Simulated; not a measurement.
Two inputs for Na₃AlP₂H₂O₉

Cell: a computed structure from the Materials Project (it need not be an observed phase), atoms as given.

Space group C2/m (No. 12); a = 15.4362, b = 7.1161, c = 7.1394 Å, β = 96.64°.

```csv
site,Wyckoff,site symmetry,x,y,z
Na1,4g,2,0.5000,0.2651,0.0000
Na3,4i,m,0.6102,0.0000,0.7093
Na5,4f,-1,0.2500,0.7500,0.5000
Al,4e,-1,0.2500,0.7500,0.0000
H9,4i,m,0.0625,0.0000,0.4038
H11,4i,m,0.1932,0.0000,0.1752
P13,4i,m,0.3771,0.0000,0.7742
P15,4i,m,0.1198,0.0000,0.7100
O17,4i,m,0.4765,0.0000,0.7873
O19,4i,m,0.3336,0.0000,0.5698
O21,8j,1,0.3480,0.8203,0.8808
O25,8j,1,0.6704,0.3199,0.7766
O29,4i,m,0.0259,0.0000,0.7585
O31,4i,m,0.1210,0.0000,0.4842
O33,4i,m,0.2434,0.0000,0.1049
```

One atom of each set is listed; the run and its k-mesh use a cell of 34 atoms with edges of 8.50, 8.50, 7.14 Å.

Reference run. Level of theory: DFT, PBE, plane waves and PAW, scalar-relativistic, 420 eV cutoff, Γ-centred 4×4×3 k-points, Fermi–Dirac smearing 0.02 eV.

Task: The input is changed as follows: `kpoints.mp_grid.grid`: [4, 4, 3] → [3, 3, 2]; `basis.xc_grid`: not typed → 3. What happens to V_zz (10²¹ V/m²) and η?

Result: 

```
site  V_zz reference  η reference  V_zz changed  η changed
 Na1            0.57         0.03          0.57       0.03
 Na3           -1.53         0.10         -1.53       0.10
  Al            1.48         0.65          1.48       0.65
  H9            2.57         0.14          2.57       0.14
 H11            4.19         0.05          4.19       0.05
 P13            2.90         0.86          2.90       0.86
 P15            3.26         0.75          3.26       0.75
 O19            8.61         0.02          8.61       0.02
 O21            9.88         0.25          9.88       0.25
 O29            8.50         0.43          8.50       0.43
 O31           12.03         0.85         12.03       0.85
 O33           11.71         0.71         11.71       0.71
```

All printed values agree. The table leaves out 3 of the 15 sites, with |V_zz| up to 9.86; their tensors move by 0.01 at most along any direction. SCF iterations: 8 and 8. In the changed run the k-mesh is coarser than the standard one, yet the gradients stay close to the reference.

Time and hardware: of two timed runs behind this (inputs of 34 atoms), the shorter took 51 s of wall time and the longer 1.8 min, on one thread of Arm Neoverse V2. Launch command: `dft run input.yaml --threads 1 --pin off --max-ram 2560MiB --backend cpu --events-out ev --progress --plain --runs-dir out`. The hosts were shared with other jobs. The program was a development build.
